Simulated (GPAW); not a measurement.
# Cr (P6_3/mmc) in GPAW: further runs

Runs on Cr. Level: PBEsol. Tasks: relaxation of cell and atoms.

Everything below comes from runs of GPAW 26.7.0. Logs are shortened: lines on timing, memory, paths and dates and some standing lists are left out, and cuts for length are marked. The log counts tension as positive stress, the text compression.

## (1) The crystal as given

It takes space group P6_3/mmc (No. 194, hexagonal). Conventional cell: a = 2.714 Å, b = 2.714 Å, c = 4.410 Å, α = 90.00°, β = 90.00°, γ = 120.00°. Cr (site symmetry -6m2) is surrounded by 12 Cr at 2.71 Å.

This isn't the form of Cr at room conditions, which is bcc.

## (2) Relaxation of cell and atoms, PBEsol, collinear spin, ferromagnetic start, target pressure 5 GPa, at which the enthalpy is minimised

Contents of run.py:

```python
from ase import Atoms
from ase.filters import FrechetCellFilter
from ase.io import write
from ase.optimize import BFGS
from ase.units import GPa
from gpaw import GPAW, PW, setup_paths

setup_paths.insert(0, '.')

atoms = Atoms(['Cr', 'Cr'],
              cell=[[2.714, 0.0, 0.0],
                    [-1.357, 2.3503929459, 0.0],
                    [0.0, 0.0, 4.41]],
              scaled_positions=[[0.6666666667, 0.3333333333, 0.75],
                                [0.3333333333, 0.6666666667, 0.25]],
              pbc=True)
atoms.set_initial_magnetic_moments([3.0, 3.0])

calc = GPAW(mode=PW(600),
            xc='PBEsol',
            kpts={'size': (8, 8, 5), 'gamma': True},
            occupations={'name': 'fermi-dirac', 'width': 0.05},
            nbands=17,
            convergence={'density': 1e-05, 'forces': 0.0001},
            maxiter=150,
            txt='gpaw.txt')
atoms.calc = calc
opt = BFGS(FrechetCellFilter(atoms, scalar_pressure=5 * GPa), trajectory='relax.traj', logfile='-')
done = opt.run(fmax=0.02, steps=60)
calc.write('gs.gpw')
write('result.traj', atoms)
print('Converged:', done)
print('Cell:', atoms.cell.cellpar().round(4))
print('Volume:', round(atoms.get_volume(), 4))
print(atoms.get_scaled_positions().round(5))
```

Potentials or basis: PAW data sets generated in the run's folder for this functional, pw.

Launch:

```
> gpaw-setup -f PBEsol Cr
> OMP_NUM_THREADS=1 python run.py
```

gpaw.txt:

```text
__  _  _
 | _ |_)|_||  |
 |__||  | ||/\| - 26.7.0

Input parameters:
  mode=PW(ecut=600.0),
  convergence={'density': 1e-05, 'forces': 0.0001},
  kpts=MonkhorstPack(size=(8, 8, 5), gamma=True),
  maxiter=150,
  nbands=17,
  occupations=Occupations(name='fermi-dirac', width=0.05),
  xc=XC(name='PBEsol')

Diagonalizing LCAO Hamiltonian
Converting LCAO to pw mode

          Cr

        Cr

Atoms  # Å, Bohr magnetons
|   | symbol |         x |        y |        z |    initial magnetic moments |
|---|--------|-----------|----------|----------|-----------------------------|
| 0 |     Cr |  1.357000 | 0.783464 | 3.307500 | ( 0.0000,  0.0000,  3.0000) |
| 1 |     Cr | -0.000000 | 1.566929 | 1.102500 | ( 0.0000,  0.0000,  3.0000) |

Unit cell  # Å
| periodic |         x |        y |        z |  lengths |     angles |
|----------|-----------|----------|----------|----------|------------|
|      yes |  2.714000 | 0.000000 | 0.000000 | 2.714000 |  90.000000 |
|      yes | -1.357000 | 2.350393 | 0.000000 | 2.714000 |  90.000000 |
|      yes |  0.000000 | 0.000000 | 4.410000 | 4.410000 | 120.000000 |

Number of symmetries: 12
Symmetry operations  # r_c * U_cc + t_c -> r_c
|    | kind |            matrix            |
|----|------|------------------------------|
|  0 |  σ   |  1, 1, 0,  0,-1, 0,  0, 0, 1 |
|  1 |  S6  |  1, 1, 0, -1, 0, 0,  0, 0,-1 |
|  2 |  E   |  1, 0, 0,  0, 1, 0,  0, 0, 1 |
|  3 |  C2  |  1, 0, 0, -1,-1, 0,  0, 0,-1 |
|  4 |  C2  |  0, 1, 0,  1, 0, 0,  0, 0,-1 |
|  5 |  C3  |  0, 1, 0, -1,-1, 0,  0, 0, 1 |
|  6 |  S6  |  0,-1, 0,  1, 1, 0,  0, 0,-1 |
|  7 |  σ   |  0,-1, 0, -1, 0, 0,  0, 0, 1 |
|  8 |  σ   | -1, 0, 0,  1, 1, 0,  0, 0, 1 |
|  9 |  i   | -1, 0, 0,  0,-1, 0,  0, 0,-1 |
| 10 |  C3  | -1,-1, 0,  1, 0, 0,  0, 0, 1 |
| 11 |  C2  | -1,-1, 0,  0, 1, 0,  0, 0,-1 |
[... 162 lines left out ...]
|          2 |         7.666 |     1.000 |         8.418 |     0.281 |
|          3 |         7.666 |     1.000 |         8.483 |     0.096 |
|          4 |         7.717 |     1.000 |         8.483 |     0.096 |
|          5 |         8.027 |     0.999 |         8.863 |     0.000 |
|          6 |         8.027 |     0.999 |         8.863 |     0.000 |
|          7 |         8.465 |     0.131 |         9.129 |     0.000 |
|          8 |         8.465 |     0.131 |         9.356 |     0.000 |
|          9 |         8.811 |     0.000 |         9.356 |     0.000 |
|         10 |         9.688 |     0.000 |        10.613 |     0.000 |
|         11 |         9.688 |     0.000 |        10.613 |     0.000 |
|        ... |               |           |               |           |
|         16 |        20.229 |     0.000 |        20.829 |     0.000 |

No gap
No difference between direct/indirect transitions

Stress tensor  # eV/Ang^3
|         x |         y |        z |
|-----------|-----------|----------|
|  0.202680 | -0.000000 | 0.000000 |
| -0.000000 |  0.202680 | 0.000000 |
|  0.000000 |  0.000000 | 0.185752 |

Forces  # eV/Ang
|        x |        y |        z |
|----------|----------|----------|
| -0.00000 | -0.00000 | -0.00000 |  # Cr   0
|  0.00000 | -0.00000 |  0.00000 |  # Cr   1

Interpolating wave functions to new cell
[... 5 lines left out ...]
Atoms  # Å, Bohr magnetons
|   | symbol |         x |        y |        z |    initial magnetic moments |
|---|--------|-----------|----------|----------|-----------------------------|
| 0 |     Cr |  1.325484 | 0.765269 | 3.236184 | ( 0.0000,  0.0000,  0.8590) |
| 1 |     Cr | -0.000000 | 1.530538 | 1.078728 | ( 0.0000,  0.0000,  0.8590) |

Unit cell  # Å
| periodic |         x |        y |        z |  lengths |     angles |
|----------|-----------|----------|----------|----------|------------|
|      yes |  2.650969 | 0.000000 | 0.000000 | 2.650969 |  90.000000 |
|      yes | -1.325484 | 2.295806 | 0.000000 | 2.650969 |  90.000000 |
|      yes |  0.000000 | 0.000000 | 4.314913 | 4.314913 | 120.000000 |

Number of symmetries: 12
Symmetry operations  # r_c * U_cc + t_c -> r_c
|    | kind |            matrix            |
[... 52 lines left out ...]
|      yes |  2.492079 | 0.000000 | 0.000000 | 2.492079 |  90.000000 |
|      yes | -1.246039 | 2.158204 | 0.000000 | 2.492079 |  90.000000 |
|      yes |  0.000000 | 0.000000 | 4.165260 | 4.165260 | 120.000000 |

Number of symmetries: 12
Symmetry operations  # r_c * U_cc + t_c -> r_c
|    | kind |            matrix            |
|----|------|------------------------------|
|  0 |  σ   |  1, 1, 0,  0,-1, 0,  0, 0, 1 |
|  1 |  S6  |  1, 1, 0, -1, 0, 0,  0, 0,-1 |
|  2 |  E   |  1, 0, 0,  0, 1, 0,  0, 0, 1 |
|  3 |  C2  |  1, 0, 0, -1,-1, 0,  0, 0,-1 |
|  4 |  C2  |  0, 1, 0,  1, 0, 0,  0, 0,-1 |
|  5 |  C3  |  0, 1, 0, -1,-1, 0,  0, 0, 1 |
|  6 |  S6  |  0,-1, 0,  1, 1, 0,  0, 0,-1 |
|  7 |  σ   |  0,-1, 0, -1, 0, 0,  0, 0, 1 |
|  8 |  σ   | -1, 0, 0,  1, 1, 0,  0, 0, 1 |
|  9 |  i   | -1, 0, 0,  0,-1, 0,  0, 0,-1 |
| 10 |  C3  | -1,-1, 0,  1, 0, 0,  0, 0, 1 |
| 11 |  C2  | -1,-1, 0,  0, 1, 0,  0, 0,-1 |
[... 173 lines left out ...]
Stress tensor  # eV/Ang^3
|         x |         y |         z |
|-----------|-----------|-----------|
| -0.003319 |  0.000000 |  0.000000 |
|  0.000000 | -0.003319 |  0.000000 |
| -0.000000 |  0.000000 | -0.084339 |

Forces  # eV/Ang
|        x |       y |        z |
|----------|---------|----------|
| -0.00000 | 0.00000 |  0.00002 |  # Cr   0
|  0.00000 | 0.00000 | -0.00002 |  # Cr   1

Interpolating wave functions to new cell

          Cr

        Cr

Atoms  # Å, Bohr magnetons
|   | symbol |         x |        y |        z |    initial magnetic moments |
|---|--------|-----------|----------|----------|-----------------------------|
| 0 |     Cr |  1.233069 | 0.711913 | 3.144430 | ( 0.0000,  0.0000,  0.0000) |
| 1 |     Cr | -0.000000 | 1.423825 | 1.048143 | ( 0.0000,  0.0000,  0.0000) |
[... 197 lines left out ...]
Stress tensor  # eV/Ang^3
|         x |         y |         z |
|-----------|-----------|-----------|
| -0.031777 | -0.000000 |  0.000000 |
|  0.000000 | -0.031777 |  0.000000 |
|  0.000000 |  0.000000 | -0.103423 |

Forces  # eV/Ang
|        x |       y |        z |
|----------|---------|----------|
|  0.00000 | 0.00000 | -0.00001 |  # Cr   0
| -0.00000 | 0.00000 |  0.00001 |  # Cr   1

Interpolating wave functions to new cell

          Cr

        Cr

Atoms  # Å, Bohr magnetons
|   | symbol |         x |        y |        z |    initial magnetic moments |
|---|--------|-----------|----------|----------|-----------------------------|
| 0 |     Cr |  1.216132 | 0.702134 | 3.203054 | ( 0.0000,  0.0000,  0.0000) |
| 1 |     Cr | -0.000000 | 1.404268 | 1.067683 | ( 0.0000,  0.0000,  0.0000) |
[... 134 lines left out ...]
SCF iterations
|iter     | |      energy | eigst |  dens |force |  magmom |
|---------|-|-------------|-------|-------|------|---------|
|iter:   1| |  -19.342188 | -0.28 |       |      |  +0.0000|
|iter:   2| |  -19.338358 | -3.22 | -1.56 |      |  +0.0000|
|iter:   3| |  -19.316079 | -2.53 | -1.60 |      |  +0.0000|
|iter:   4| |  -19.315581 | -3.79 | -2.32 |      |  +0.0000|
|iter:   5| |  -19.315604c| -4.75 | -2.77 |      |  +0.0000|
|iter:   6| |  -19.315613c| -5.65 | -3.21 |      |  +0.0000|
|iter:   7| |  -19.315611c| -6.82 | -4.22 |      |  +0.0000|
|iter:   8| |  -19.315611c| -7.42c| -4.47 |      |  +0.0000|
|iter:   9| |  -19.315611c| -7.71c| -5.37c|      |  +0.0000|
|iter:  10| |  -19.315611c| -8.31c| -5.79c|-3.85 |  +0.0000|
|iter:  11| |  -19.315611c| -8.83c| -6.20c|-5.01c|  +0.0000|

Converged in 11 steps
Energy contributions relative to reference atoms: (reference = -57106.248222)

Energy contributions:
  Kinetic:         -17.432837
  Coulomb:           8.306248
  Zero:              0.448977
  External:          0.000000
  Xc:              -10.624224
  Entropy:          -0.027550
  Spinorbit:         0.000000
  ----------------------------
  Free energy:     -19.329385
  Extrapolated:    -19.315611
[... 36 lines left out ...]
Stress tensor  # eV/Ang^3
|         x |         y |         z |
|-----------|-----------|-----------|
| -0.063602 |  0.000000 |  0.000000 |
|  0.000000 | -0.063602 | -0.000000 |
|  0.000000 | -0.000000 | -0.093993 |

Forces  # eV/Ang
|        x |       y |        z |
|----------|---------|----------|
| -0.00000 | 0.00000 | -0.00004 |  # Cr   0
| -0.00000 | 0.00000 |  0.00004 |  # Cr   1

Interpolating wave functions to new cell

          Cr

        Cr

Atoms  # Å, Bohr magnetons
|   | symbol |         x |        y |        z |    initial magnetic moments |
|---|--------|-----------|----------|----------|-----------------------------|
| 0 |     Cr |  1.213603 | 0.700674 | 3.244944 | ( 0.0000,  0.0000,  0.0000) |
| 1 |     Cr | -0.000000 | 1.401348 | 1.081647 | ( 0.0000,  0.0000,  0.0000) |
[... 428 lines left out ...]
Forces  # eV/Ang
|        x |        y |        z |
|----------|----------|----------|
|  0.00000 |  0.00000 |  0.00000 |  # Cr   0
| -0.00000 | -0.00000 | -0.00000 |  # Cr   1

# Writing to gs.gpw (mode='')
```

Run time: 2.8 min. Hardware: 1 thread of Arm Neoverse V2, shared host; peak memory 0.29 GiB.

Results:

| Item | Value |
| --- | --- |
| Free energy | -19.3643 eV |
| Relaxed volume | 11.22 Å³/atom |
| Relaxed cell | a = 2.439 Å, b = 2.439 Å, c = 4.356 Å, α = 90.00°, β = 90.00°, γ = 120.00° |
| Space group after relaxing (to 0.05 Å) | P6_3/mmc (No. 194) |
| Energy change on relaxing (the enthalpy is what falls) | -355.0 meV/atom |
| Ionic steps | 9 |
| Pressure after relaxing | 4.9 GPa |
| Band gap on the k mesh | none (metal or under the smearing width) |
| Net moment | 0.00 μB per cell |

Stress tensor (GPa, compression positive):
```
4.83 0.00 0.00
0.00 4.83 0.00
0.00 0.00 4.98
```

Step by step:
| step | energy change (eV) | largest force (eV/Å) | pressure (GPa) | volume (Å³) |
| --- | --- | --- | --- | --- |
| 1 | 0.0000 | 0.0000 | -31.57 | 28.13 |
| 2 | -0.3246 | 0.0000 | -25.75 | 26.26 |
| 3 | -0.3472 | 0.0000 | 40.96 | 20.16 |
| 4 | -0.6520 | 0.0000 | 0.45 | 22.78 |
| 5 | -0.6541 | 0.0000 | 4.86 | 22.40 |
| 6 | -0.6603 | 0.0000 | 8.92 | 22.08 |
| 7 | -0.6753 | 0.0000 | 11.81 | 21.88 |
| 8 | -0.6930 | 0.0000 | 9.45 | 22.07 |
| 9 | -0.7101 | 0.0000 | 4.88 | 22.43 |

Final structure:
```cif
data_structure
_symmetry_space_group_name_H-M 'P 1'
_symmetry_Int_Tables_number 1
_cell_length_a 2.4385
_cell_length_b 2.4385
_cell_length_c 4.3565
_cell_angle_alpha 90.000
_cell_angle_beta 90.000
_cell_angle_gamma 120.000
_cell_volume 22.43
loop_
_atom_site_label
_atom_site_type_symbol
_atom_site_fract_x
_atom_site_fract_y
_atom_site_fract_z
_atom_site_occupancy
Cr1 Cr 0.66667 0.33333 0.75000 1
Cr2 Cr 0.33333 0.66667 0.25000 1
```

Levels at points of the mesh, in eV from the Fermi level:
Spin up:
```csv
k point,band 4,band 5,band 6,band 7,band 8,band 9
"(0.00, 0.00, 0.00)",-0.43,-0.43,-0.19,-0.07,-0.07,1.06
"(0.50, 0.50, 0.00)",-1.06,-0.59,-0.33,-0.26,2.41,3.01
```
Spin down:
| k point | band 2 | band 3 | band 4 | band 5 | band 6 | band 7 | band 8 | band 9 | band 10 | band 11 |
| --- | --- | --- | --- | --- | --- | --- | --- | --- | --- | --- |
| (0.00, 0.00, 0.00) | -4.26 | -1.33 | -0.43 | -0.43 | -0.19 | -0.07 | -0.07 | 1.06 | 1.06 | 2.28 |
| (0.50, 0.50, 0.00) | -3.70 | -3.66 | -1.06 | -0.59 | -0.33 | -0.26 | 2.41 | 3.01 | 3.15 | 4.39 |

Caveat: each step starts from the last one's moments, so a moment once lost doesn't come back; the starting moments collapsed, and a magnetic state may lie lower; the real-space grid changes only in steps as the cell moves; the volume moved by over 15 % at a fixed basis, so the end points are rough.

## (3) Relaxation of cell and atoms, PBEsol, collinear spin, ferromagnetic start, target pressure 10 GPa, at which the enthalpy is minimised

Edit run.py of step 2 so:

```diff
@@ -27,3 +27,3 @@
 atoms.calc = calc
-opt = BFGS(FrechetCellFilter(atoms, scalar_pressure=5 * GPa), trajectory='relax.traj', logfile='-')
+opt = BFGS(FrechetCellFilter(atoms, scalar_pressure=10 * GPa), trajectory='relax.traj', logfile='-')
 done = opt.run(fmax=0.02, steps=60)
```

Potentials or basis: PAW data sets generated in the run's folder for this functional, pw.

Launch:

```
> gpaw-setup -f PBEsol Cr
> OMP_NUM_THREADS=1 python run.py
```

Wall time 2.7 min (1 thread of Arm Neoverse V2, shared host); peak memory 0.29 GiB.

Results (log left out):

```
Free energy                                            : -19.3451 eV
Relaxed volume                                         : 11.02 Å³/atom
Relaxed cell                                           : a = 2.426 Å, b = 2.426 Å, c = 4.327 Å, α = 90.00°, β = 90.00°, γ = 120.00°
Space group after relaxing (to 0.05 Å)                 : P6_3/mmc (No. 194)
Energy change on relaxing (the enthalpy is what falls) : -345.7 meV/atom
Ionic steps                                            : 9
Pressure after relaxing                                : 9.8 GPa
Band gap on the k mesh                                 : none (metal or under the smearing width)
Net moment                                             : 0.00 μB per cell
```

Stress tensor (GPa, compression positive):
```
9.77 0.00 0.00
0.00 9.77 0.00
0.00 0.00 9.97
```

The path:
```tsv
step	energy change (eV)	largest force (eV/Å)	pressure (GPa)	volume (Å³)
1	0.0000	0.0000	-31.57	28.13
2	-0.3624	0.0000	-24.77	26.02
3	-0.2358	0.0000	49.40	19.77
4	-0.6449	0.0000	5.10	22.38
5	-0.6364	0.0000	9.81	22.02
6	-0.6334	0.0000	13.99	21.72
7	-0.6428	0.0000	16.90	21.53
8	-0.6655	0.0001	14.38	21.72
9	-0.6913	0.0000	9.84	22.05
```

Final structure:
```
Cr
1.0
     2.42568    0.00000    0.00000
    -1.21284    2.10070    0.00000
     0.00000    0.00000    4.32650
Cr
2
Direct
  0.66667 0.33333 0.75000
  0.33333 0.66667 0.25000
```

Levels at points of the mesh, in eV from the Fermi level:
Spin up:
```csv
k point,band 3,band 4,band 5,band 6,band 7,band 8,band 9,band 10
"(0.00, 0.00, 0.00)",-1.35,-0.45,-0.45,-0.15,-0.07,-0.07,1.08,1.08
"(0.50, 0.50, 0.00)",-3.72,-1.08,-0.59,-0.32,-0.28,2.48,3.08,3.22
```
Spin down:
```tsv
k point	band 3	band 4	band 5	band 6	band 7	band 8	band 9	band 10
(0.00, 0.00, 0.00)	-1.35	-0.45	-0.45	-0.15	-0.07	-0.07	1.08	1.08
(0.50, 0.50, 0.00)	-3.72	-1.08	-0.59	-0.32	-0.28	2.48	3.08	3.22
```

Caveat: each step starts from the last one's moments, so a moment once lost doesn't come back; the starting moments collapsed, and a magnetic state may lie lower; the real-space grid changes only in steps as the cell moves; the volume moved by over 15 % at a fixed basis, so the end points are rough.

## (4) Relaxation of cell and atoms, PBEsol, collinear spin, ferromagnetic start, target pressure 20 GPa, at which the enthalpy is minimised

Edit run.py of step 3 so:

```diff
@@ -27,3 +27,3 @@
 atoms.calc = calc
-opt = BFGS(FrechetCellFilter(atoms, scalar_pressure=10 * GPa), trajectory='relax.traj', logfile='-')
+opt = BFGS(FrechetCellFilter(atoms, scalar_pressure=20 * GPa), trajectory='relax.traj', logfile='-')
 done = opt.run(fmax=0.02, steps=60)
```

Launch:

```
> gpaw-setup -f PBEsol Cr
> OMP_NUM_THREADS=1 python run.py
```

It took 2.7 min on 1 thread of Arm Neoverse V2, shared host; peak memory 0.29 GiB.

Results (log left out):

```
Free energy                                            : -19.2779 eV
Relaxed volume                                         : 10.67 Å³/atom
Relaxed cell                                           : a = 2.403 Å, b = 2.403 Å, c = 4.270 Å, α = 90.00°, β = 90.00°, γ = 120.00°
Space group after relaxing (to 0.05 Å)                 : P6_3/mmc (No. 194)
Energy change on relaxing (the enthalpy is what falls) : -312.6 meV/atom
Ionic steps                                            : 9
Pressure after relaxing                                : 19.9 GPa
Band gap on the k mesh                                 : none (metal or under the smearing width)
Net moment                                             : 0.00 μB per cell
```

Stress tensor (GPa, compression positive):
```
19.75  0.00  0.00
 0.00 19.75  0.00
 0.00  0.00 20.23
```

Step by step:
```
step  energy change (eV)  largest force (eV/Å)  pressure (GPa)  volume (Å³)
   1              0.0000                0.0000          -31.57        28.13
   2             -0.4319                0.0000          -22.27        25.53
   3             -0.0897                0.0000           59.26        19.35
   4             -0.5971                0.0000           15.02        21.65
   5             -0.5713                0.0000           19.77        21.34
   6             -0.5526                0.0000           24.52        21.04
   7             -0.5530                0.0000           27.49        20.88
   8             -0.5875                0.0001           24.17        21.08
   9             -0.6252                0.0000           19.91        21.35
```

Final structure:
```cif
data_structure
_symmetry_space_group_name_H-M 'P 1'
_symmetry_Int_Tables_number 1
_cell_length_a 2.4027
_cell_length_b 2.4027
_cell_length_c 4.2701
_cell_angle_alpha 90.000
_cell_angle_beta 90.000
_cell_angle_gamma 120.000
_cell_volume 21.35
loop_
_atom_site_label
_atom_site_type_symbol
_atom_site_fract_x
_atom_site_fract_y
_atom_site_fract_z
_atom_site_occupancy
Cr1 Cr 0.66667 0.33333 0.75000 1
Cr2 Cr 0.33333 0.66667 0.25000 1
```

Levels at points of the mesh, in eV from the Fermi level:
Spin up:
| k point | band 2 | band 3 | band 4 | band 5 | band 6 | band 7 | band 8 | band 9 | band 10 | band 11 |
| --- | --- | --- | --- | --- | --- | --- | --- | --- | --- | --- |
| (0.00, 0.00, 0.00) | -4.44 | -1.38 | -0.48 | -0.48 | -0.08 | -0.08 | -0.06 | 1.11 | 1.11 | 2.45 |
| (0.50, 0.50, 0.00) | -3.96 | -3.84 | -1.11 | -0.58 | -0.32 | -0.31 | 2.61 | 3.21 | 3.36 | 4.70 |
Spin down:
```tsv
k point	band 2	band 3	band 4	band 5	band 6	band 7	band 8	band 9	band 10	band 11
(0.00, 0.00, 0.00)	-4.44	-1.38	-0.48	-0.48	-0.08	-0.08	-0.06	1.11	1.11	2.45
(0.50, 0.50, 0.00)	-3.96	-3.84	-1.11	-0.58	-0.32	-0.31	2.61	3.21	3.36	4.70
```

Caveat: each step starts from the last one's moments, so a moment once lost doesn't come back; the starting moments collapsed, and a magnetic state may lie lower; the real-space grid changes only in steps as the cell moves; the volume moved by over 15 % at a fixed basis, so the end points are rough.
